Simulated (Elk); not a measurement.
# CrCuSe2 (R3m): Kerr rotation and ellipticity

```
Cr Cu Se
1.0
     1.83800    1.06117    6.45667
    -1.83800    1.06117    6.45667
     0.00000   -2.12234    6.45667
Cr Cu Se
1 1 2
Direct
  0.00000 0.00000 0.00000
  0.14400 0.14400 0.14400
  0.26100 0.26100 0.26100
  0.73900 0.73900 0.73900
```

The geometry is a structure as deposited in COD, held fixed and not relaxed.

Settings: LDA, 7×7×7 k mesh, Fermi–Dirac smearing of 0.05 eV. Elk is version 11.2.3 with local patches, all-electron APW+lo. Site moments are integrated in spheres about the atoms. Seed fields start moments on Cr1↑.

Spin–orbit coupling is on, with moments along z. The ground state is converged again, to looser thresholds, on a 11×11×11 mesh, where the moments are read and the optical conductivity of independent particles is summed with a Lorentzian width of 0.4 eV and a Drude term of the same width. θ + iε = −σxy/(σxx √(1 + 4πiσxx/ω)) for light along z, polarised along x, and the spin magnetisation along +z, which has the majority spins' angular momentum along −z.

```csv
ħω (eV),rotation θ (°),ellipticity ε (°),Re σxx (10¹⁵ s⁻¹),ω Im σxy (10³⁰ s⁻²)
0.50,-0.138,+0.050,2.02,+0.008
0.80,-0.129,-0.031,2.16,+0.017
1.10,-0.079,-0.011,2.52,+0.011
1.40,-0.104,+0.018,2.91,+0.008
1.70,-0.138,+0.022,3.13,+0.023
2.00,-0.180,-0.010,3.15,+0.059
2.29,-0.197,-0.068,3.17,+0.103
2.59,-0.177,-0.136,3.28,+0.154
2.89,-0.106,-0.184,3.31,+0.169
3.19,-0.021,-0.168,3.29,+0.130
3.49,+0.024,-0.106,3.39,+0.075
3.79,+0.006,-0.042,3.58,+0.035
4.09,-0.017,-0.021,3.77,+0.031
4.39,-0.062,+0.011,3.90,+0.032
4.69,-0.134,-0.012,3.92,+0.116
4.99,-0.160,-0.101,3.99,+0.243
5.29,-0.106,-0.152,4.13,+0.273
5.59,-0.073,-0.164,4.15,+0.258
5.89,-0.022,-0.180,4.08,+0.216
6.19,+0.012,-0.131,4.06,+0.130
6.49,-0.013,-0.122,4.15,+0.157
6.78,-0.016,-0.146,4.22,+0.193
```

Problem. What spin and orbital moments go with this spectrum?

Solution. Site moments (μB): Cr1 2.62, Cu2 0.00, Se3 -0.07, Se4 -0.02. Cell moment 2.99 μB. Orbital moments in the spheres (μB, signed like the spin moments): Cr1 0.000, Cu2 -0.002, Se3 -0.002, Se4 -0.001.

Elk makes no search for lower states. An unnamed-code run of the same cell ends with similar spin moments, but no second code checked the orbital moments or the optical spectrum, which moves with the basis, the empty states and the mesh. None of this fixes the real material's magnetic order: only patterns that fit the cell were computed, at zero temperature, with a functional that can overstate moments.

Run time: the Elk run behind this (4 atoms in its input) took 23 min (wall time) on 2 threads of AMD EPYC 7R13 (Zen 3). Command: `OMP_NUM_THREADS=2 elk`. The host was shared with other jobs, which can slow a run.
